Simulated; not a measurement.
# Field gradients of Ta5Si3 from run to run

Cell of run 1: a structure deposited in the COD, ions relaxed with PBE at fixed cell.

Space group I4/mcm (No. 140); a = 6.5170, c = 11.8730 Å.

| site | Wyckoff | site symmetry | x | y | z |
| --- | --- | --- | --- | --- | --- |
| Ta1 | 16l | ..m | 0.1646 | 0.6646 | 0.1503 |
| Ta9 | 4c | 4/m.. | 0.0000 | 0.0000 | 0.0000 |
| Si11 | 4a | 422 | 0.0000 | 0.0000 | 0.2500 |
| Si13 | 8h | m.2m | 0.8699 | 0.3699 | 0.5000 |

One atom of each set is listed; the run and its k-mesh use a cell of 16 atoms with edges of 7.52, 7.52, 7.52 Å.

All runs are DFT with the program (plane waves and PAW, scalar-relativistic unless spin–orbit coupling is named, Γ-centred meshes, Fermi–Dirac smearing where given) in this cell.

Run 1: PBE, atoms relaxed; 420 eV, 8×8×8 k-points, smearing 0.05 eV.
Run 2: r2SCAN, at the relaxed atoms; 500 eV, 8×8×8 k-points, smearing 0.05 eV.
Run 3: PBE with spin–orbit coupling, at the relaxed atoms; 420 eV, 8×8×8 k-points, smearing 0.05 eV.
Run 4: LDA, at the relaxed atoms; 420 eV, 8×8×8 k-points, smearing 0.05 eV.
Run 5: PBEsol, at the relaxed atoms; 420 eV, 8×8×8 k-points, smearing 0.05 eV.

(1) What does each run give, and what moves the gradients most?

Results:

(1) 

```csv
run,Ta1 V_zz (η),Ta9 V_zz (η),Si11 V_zz (η),Si13 V_zz (η)
1,-9.27 (0.76),12.54 (0.00),1.95 (0.00),2.27 (0.67)
2,-8.97 (0.76),12.42 (0.00),1.86 (0.00),2.27 (0.63)
3,-9.55 (0.77),12.74 (0.00),1.97 (0.00),2.26 (0.65)
4,-9.57 (0.75),13.03 (0.00),1.98 (0.00),2.30 (0.69)
5,-9.24 (0.76),12.42 (0.00),1.96 (0.00),2.24 (0.68)
```

V_zz in 10²¹ V/m². Against run 1, the gradient tensors on these sites move by at most 0.31 in run 2 (Ta1), 0.35 in run 3 (Ta1), 0.48 in run 4 (Ta9), 0.13 in run 5 (Ta9). Taken one at a time, the functional (between the two that differ most) moves the tensors on these sites by up to 0.61 (largest principal value of the change, on Ta9), spin–orbit coupling by 0.35 (Ta1). Without a gap such differences can lie within the error of the k-mesh, so this order isn't firm.

With these PAW files V_zz is typically within 2 to 3 % of all-electron values, but misses above 10 % occur on Ta. In runs 1, 2, 3, 4, 5 there is no gap above 0.1 eV, so the gradients can move by 10 % or more with the k-mesh. The cell isn't the equilibrium one in run 4 (calculated pressure -6 GPa), and the entry's cell may itself be off.

Run times: 5 timed runs behind this (inputs of 16 atoms) needed 26 s to 3.1 min of wall time each (median 42 s), on 4 threads of Intel Xeon Platinum 8488C (Sapphire Rapids). Launch command: `dft run input.yaml --threads 4 --pin off --max-ram 8192MiB --backend cpu --events-out ev --progress --plain --runs-dir out`. The hosts were shared, and the program was a development build.
